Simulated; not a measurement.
Input and command of a calculation (plane waves; scalar-relativistic PAW potentials unless the input names others):

```yaml
crystal:
  lattice:
    - [-3.6685056985, 6.3540382577, 0.0]
    - [-3.6685056986, -6.3540382577, 0.0]
    - [0.0, 0.0, 11.6526799943]
  atoms:
    - { symbol: Sn, position: [0.6616907105, 0.33075691, 0.6134652462] }
    - { symbol: Sn, position: [0.188488137, 0.7746105811, 0.6370155971] }
    - { symbol: Sn, position: [0.6998491857, 0.8562393334, 0.6361267423] }
    - { symbol: Sn, position: [0.8258940901, 0.1629333888, 0.1225268309] }
    - { symbol: Sn, position: [0.3257170736, 0.1615290965, 0.1274252619] }
    - { symbol: Sn, position: [0.8272476273, 0.6631452315, 0.1256919416] }
    - { symbol: Sn, position: [0.3251559922, 0.6631388326, 0.1282534429] }
    - { symbol: S, position: [0.7719790758, 0.1661036912, 0.7613816885], spin: 0.5 }
    - { symbol: S, position: [0.2492667828, 0.1428262015, 0.6917863795], spin: 0.5 }
    - { symbol: S, position: [0.8491890259, 0.6619420737, 0.7534911441] }
    - { symbol: S, position: [0.3598332978, 0.6271255496, 0.7484703083], spin: 0.5 }
    - { symbol: S, position: [0.1602382673, 0.3294369374, 0.25355887] }
    - { symbol: S, position: [0.6615593236, 0.3278100494, 0.2520278988] }
    - { symbol: S, position: [0.1563607733, 0.8316589908, 0.2553687386] }
    - { symbol: S, position: [0.6646765048, 0.834225262, 0.2517141889] }
    - { symbol: S, position: [0.4926458, 0.4939453079, 1.0003511973] }
    - { symbol: S, position: [-0.00486633, 0.4978332942, 0.9984624011] }
    - { symbol: S, position: [0.4843133654, 0.9897975293, 0.9984812991] }
    - { symbol: S, position: [-0.0060837272, 0.9972178988, 0.996979378] }
    - { symbol: S, position: [0.502666255, -0.0154772737, 0.4961486928] }
    - { symbol: S, position: [0.0793753646, 0.1091099755, 0.543679786], spin: 0.5 }
    - { symbol: S, position: [0.588355356, 0.5618065039, 0.4854857801], spin: 0.5 }
    - { symbol: S, position: [-0.0091932576, 0.5092002779, 0.4879985011], spin: 0.5 }
  host:
    lattice:
      - [3.6685056985, 0.0, 0.0]
      - [-1.8342528492, 3.1770191289, 0.0]
      - [0.0, 0.0, 11.6526799943]
    atoms:
      - { symbol: Sn, position: [0.3333333333, 0.6666666667, 0.6250803662] }
      - { symbol: Sn, position: [0.6666666667, 0.3333333333, 0.1250803662] }
      - { symbol: S, position: [0.6666666667, 0.3333333333, 0.7518804125] }
      - { symbol: S, position: [0.3333333333, 0.6666666667, 0.2518804125] }
      - { symbol: S, position: [0.0, 0.0, -0.0019587787] }
      - { symbol: S, position: [0.0, 0.0, 0.4980412213] }
total_charge: -1
basis:
  ecutwfc: "58.8 Ry"
  xc_grid: 2
kpoints:
  mp_grid: { grid: [2, 2, 2], shift: [0.0, 0.0, 0.0] }
hamiltonian:
  xc: pbe
  dispersion: d3bj
scf:
  occupations: { method: gaussian, width: 0.01 }
output:
  forces: true
  eigenvalues: true
magnetization:
  spin_polarized: true
relax:
  adjacent_minimum: "off"
  f_tol: 0.05
  max_steps: 45
  max_displacement: 0.5
```

```bash
dft run input.yaml --threads 4 --pin off --max-ram 10240MiB --backend cpu --events-out ev --progress --plain --runs-dir out
```

Abridged log:
```
Pseudopotentials: kind: paw
Pseudopotential: Sn, paw, valence charge 14, recommended cutoff 420 eV (normal)
Pseudopotential: S, paw, valence charge 6, recommended cutoff 420 eV (normal)
Functional definition: PBE
Crystal: 23 atoms, lattice volume = 543.244 Å³
Basis set: ecut = 800.01475563 eV, 27845 PW (Γ), exchange–correlation on 144×144×216 points (8 copies of the dense FFT grid, shifted against one another)
Bands: 122, of which v1, the nominal top of the filled ones, is band 98 counted from 1 (97 counted from 0)
Symmetry: 1 space group operations
Space group: P1 (ITA 1), of the structure as read, at distance tolerance 8.2e-5 Å
Magnetic group: BNS 1.1 (UNI 1), of the structure as read, at distance tolerance 8.2e-5 Å
k-points: 8
Starting moments: Σ|m| = 3 μB on 6 of 23 sites
Initial wavefunctions: pseudopotential atomic-orbital guess
Functional: x = pbe(κ = 0.804, μ = 0.21951497), c = pbe(β = 0.06672455)
SCF iter   1: F=—  HF=-56609.656315 eV  |F-HF|=—  |Δ(HF+E_count)|=         —  Δρ=1.90e-2 (↑1.71e-2 ↓1.90e-2) dr2=9.81e0  dr2_m=1.54e-1  M=1.000 μB ∫|m|=1.289 μB  β_m=0.30  ethr=3.10e-3  ⟨swp⟩=7.1  Hψ=8316  notcnv=0  defer=97
spin=Collinear: Resta preconditioning applied to the charge; magnetization (m = ρ↑ − ρ↓) channel mixes plain (no charge-response kernel on spin).
SCF iter   2: F=—  HF=-56607.946675 eV  |F-HF|=—  |Δ(HF+E_count)|=    1.71e0  Δρ=1.30e-2 (↑1.19e-2 ↓1.30e-2) dr2=3.34e0  dr2_m=9.28e-2  M=1.000 μB ∫|m|=1.260 μB  β_m=0.30  ethr=3.10e-3  ⟨swp⟩=2.1  Hψ=2379  notcnv=0  defer=265
SCF iter   3: F=—  HF=-56607.367033 eV  |F-HF|=—  |Δ(HF+E_count)|=   5.80e-1  Δρ=6.35e-3 (↑6.35e-3 ↓6.32e-3) dr2=5.11e-1  dr2_m=4.63e-2  M=1.000 μB ∫|m|=1.229 μB  β_m=0.30  ethr=1.71e-3  ⟨swp⟩=3.6  Hψ=3058  notcnv=0  defer=265
SCF iter   4: F=—  HF=-56607.384532 eV  |F-HF|=—  |Δ(HF+E_count)|=   1.75e-2  Δρ=3.82e-3 (↑3.82e-3 ↓3.78e-3) dr2=1.32e-1  dr2_m=2.82e-2  M=1.000 μB ∫|m|=1.191 μB  β_m=0.30  ethr=2.62e-4  ⟨swp⟩=2.6  Hψ=2393  notcnv=0  defer=267
SCF iter   5: F=—  HF=-56607.405140 eV  |F-HF|=—  |Δ(HF+E_count)|=   2.06e-2  Δρ=2.18e-3 (↑2.18e-3 ↓2.09e-3) dr2=2.32e-2  dr2_m=1.57e-2  M=1.000 μB ∫|m|=1.162 μB  β_m=0.30  ethr=6.78e-5  ⟨swp⟩=3.0  Hψ=2747  notcnv=0  defer=267
SCF iter   6: F=—  HF=-56607.419008 eV  |F-HF|=—  |Δ(HF+E_count)|=   1.39e-2  Δρ=1.43e-3 (↑1.42e-3 ↓1.43e-3) dr2=4.55e-3  dr2_m=9.12e-3  M=1.000 μB ∫|m|=1.141 μB  β_m=0.30  ethr=1.19e-5  ⟨swp⟩=2.5  Hψ=2816  notcnv=0  defer=267
SCF iter   7: F=—  HF=-56607.426626 eV  |F-HF|=—  |Δ(HF+E_count)|=   7.62e-3  Δρ=1.08e-3 (↑1.02e-3 ↓1.08e-3) dr2=6.91e-4  dr2_m=5.35e-3  M=1.000 μB ∫|m|=1.127 μB  β_m=0.30  ethr=2.33e-6  ⟨swp⟩=2.2  Hψ=2798  notcnv=0  defer=267
Mixer restart at iter 7: flushing history
spin-set hold released at iteration 7 (site moments contracting): the magnetisation degrees of freedom join the quasi-Newton model from the next iteration; the mixer history was flushed
SCF iter   8: F=—  HF=-56607.430031 eV  |F-HF|=—  |Δ(HF+E_count)|=   3.40e-3  Δρ=8.50e-4 (↑7.78e-4 ↓8.50e-4) dr2=5.48e-4  dr2_m=3.21e-3  M=1.000 μB ∫|m|=1.117 μB  β_m=0.65  ethr=3.55e-7  ⟨swp⟩=2.0  Hψ=2669  notcnv=0  defer=267
   ...
  atom   1  Sn     0.00948465    -0.01234280    -0.00028877
  atom   2  Sn     0.01381874    -0.01602563    -0.01125185
  atom   3  Sn    -0.00987289    -0.00361144     0.00199353
  atom   4  Sn     0.00356888     0.00173472     0.00014009
  atom   5  Sn    -0.00439685    -0.00190900    -0.00341078
  atom   6  Sn     0.00089276    -0.00538936    -0.00337517
  atom   7  Sn    -0.00308192     0.00420602    -0.00031688
  atom   8  S      0.00240816    -0.00453604     0.00814055
  atom   9  S     -0.00912307    -0.00281676    -0.00709098
  atom  10  S      0.00504415     0.00448826    -0.00018182
  atom  11  S     -0.01153461     0.00666874     0.00637602
  atom  12  S      0.00046995     0.00023453    -0.00007978
  atom  13  S      0.00072615     0.00194429    -0.00254378
  atom  14  S     -0.00032842     0.00156776    -0.00378271
  atom  15  S     -0.00241167    -0.00145962    -0.00142354
  atom  16  S     -0.00220349     0.00120454     0.00161151
  atom  17  S     -0.00140623    -0.00311679     0.00469259
  atom  18  S     -0.00237491     0.00038612    -0.00045888
  atom  19  S      0.00059867     0.00265887     0.00077447
  atom  20  S      0.00399429     0.00203468     0.00249492
  atom  21  S      0.00570265     0.00601737    -0.00424500
  atom  22  S      0.00930925     0.02006684     0.01079469
  atom  23  S     -0.00928365    -0.00200762     0.00142631
--- Relaxed structure (2 steps of the walk, 2 accepted, 0 SCFs on fresh bases) ---
  F+E_penalty+E_count = -56607.43532167 eV   max|allowed force component| = 2.007e-2 eV/Å
  atoms:
    - { symbol: Sn, position: [0.6616907105, 0.33075691, 0.61346524] }
    - { symbol: Sn, position: [0.188488137, 0.77461058, 0.63701559] }
    - { symbol: Sn, position: [0.6998491857, 0.85623933, 0.6361267423] }
    - { symbol: Sn, position: [0.8258940901, 0.16293338, 0.12252683] }
    - { symbol: Sn, position: [0.32571707, 0.16152909, 0.1274252619] }
    - { symbol: Sn, position: [0.82724762, 0.6631452315, 0.1256919416] }
    - { symbol: Sn, position: [0.32515599, 0.6631388326, 0.1282534429] }
    - { symbol: S, position: [0.77197907, 0.16610369, 0.7613816885] }
    - { symbol: S, position: [0.24926678, 0.14282620, 0.6917863795] }
    - { symbol: S, position: [0.84918902, 0.66194207, 0.7534911441] }
    - { symbol: S, position: [0.35983329, 0.6271255496, 0.7484703083] }
    - { symbol: S, position: [0.1602382673, 0.3294369374, 0.25355886] }
    - { symbol: S, position: [0.6615593236, 0.32781004, 0.25202789] }
    - { symbol: S, position: [0.15636077, 0.83165899, 0.25536873] }
    - { symbol: S, position: [0.66467650, 0.834225262, 0.25171418] }
    - { symbol: S, position: [0.49264579, 0.4939453079, 1.0003511973] }
    - { symbol: S, position: [-0.00486633, 0.4978332942, 0.99846240] }
    - { symbol: S, position: [0.4843133654, 0.98979752, 0.99848129] }
    - { symbol: S, position: [-0.00608372, 0.9972178988, 0.99697937] }
    - { symbol: S, position: [0.50266625, -0.01547727, 0.49614869] }
    - { symbol: S, position: [0.07937536, 0.10910997, 0.543679786] }
    - { symbol: S, position: [0.588355356, 0.5618065039, 0.48548578] }
    - { symbol: S, position: [-0.00919325, 0.5092002779, 0.48799850] }
```

Apart from outputs and empty bands, the input differs from a reference run on usual settings in relax.f_tol: 0.025 → 0.05; relax.max_displacement: not typed → 0.5; basis.ecutwfc: 420 → "58.8 Ry". The reference, at the same start, ended its own course with largest force 0.024 eV/Å, gap on the mesh 0.22 eV. This run converged in 18 SCF iterations over all its steps (reference: 17) with an energy at zero smearing 1.02 meV/atom below the reference's, largest force 0.025 eV/Å, gap on the mesh 0.22 eV.

It took 110 s on 4 threads of Arm Neoverse V2, with other jobs on the host, peak memory 4.8 GiB.